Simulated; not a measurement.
Runs of the program on Li2O. Symmetry: Fm-3m, No. 225, cubic system. The conventional cell has a = 4.654 Å, b = 4.654 Å, c = 4.654 Å, α = 90.00°, β = 90.00°, γ = 90.00°. O (site symmetry m-3m) has 8 Li at 2.02 Å as nearest neighbours. Around Li (site symmetry -43m) lie 4 O at 2.02 Å. The cell comes from a database or a generator and needn't be the stable form of this composition.

```csv
task,level,cell,points for each segment of the path,gap on the mesh (eV),pressure (GPa),relaxed volume (Å³/atom)
band structure,revPBE,as given,14,5.06,1.5,-
relaxation of cell and atoms,RPBE,relaxed,-,5.01,0.0,8.63
relaxation of cell and atoms,PBEsol,relaxed,-,4.88,0.0,8.01
band structure,LDA,as given,14,(b),-8.0,-
relaxation of cell and atoms,BLYP,relaxed,-,5.29,0.0,8.33
band structure,RPBE,as given,14,5.09,(c),-
relaxation of cell and atoms,LDA,relaxed,-,4.96,0.0,7.56
band structure,PBEsol,as given,14,(a),-3.6,-
band structure,BLYP,as given,14,5.28,(d),-
relaxation of cell and atoms,revPBE,relaxed,-,5.01,0.0,8.57
```

Alike in all rows: potentials or basis built-in PAW; no spin polarisation; k mesh 10 × 10 × 10; cutoff (eV) 420; smearing fermi-dirac 0.05 eV.

Task: Estimate the missing entries.

Result: (a) 4.79; (b) 4.77; (c) 2.1; (d) -0.7.

Caveats: the PAW data sets come from PBE, with cores solved anew for the run's functional, which leaves a small shift of forces and pressure; the plane-wave basis is chosen anew once the cell has moved, so the energies of steps on either side of that aren't comparable (some runs).

A k mesh can miss the band edges.

Runs at the PBE level aren't shown here.

Cost: 10 timed runs behind this (inputs of 3 atoms) took 0.4 to 1.5 s of wall time each (median 0.82 s), on 2 threads of AMD EPYC 9R05 (Zen 5) or Intel Xeon Platinum 8488C (Sapphire Rapids). Among them: PBEsol band structure, 0.4 s; BLYP band structure, 0.47 s; BLYP cell relaxation, 0.81 s; LDA band structure, 0.83 s; RPBE cell relaxation, 1.2 s; LDA cell relaxation, 1.5 s. Each time covers all that its run computed. The hosts were shared, and the program was a development build.
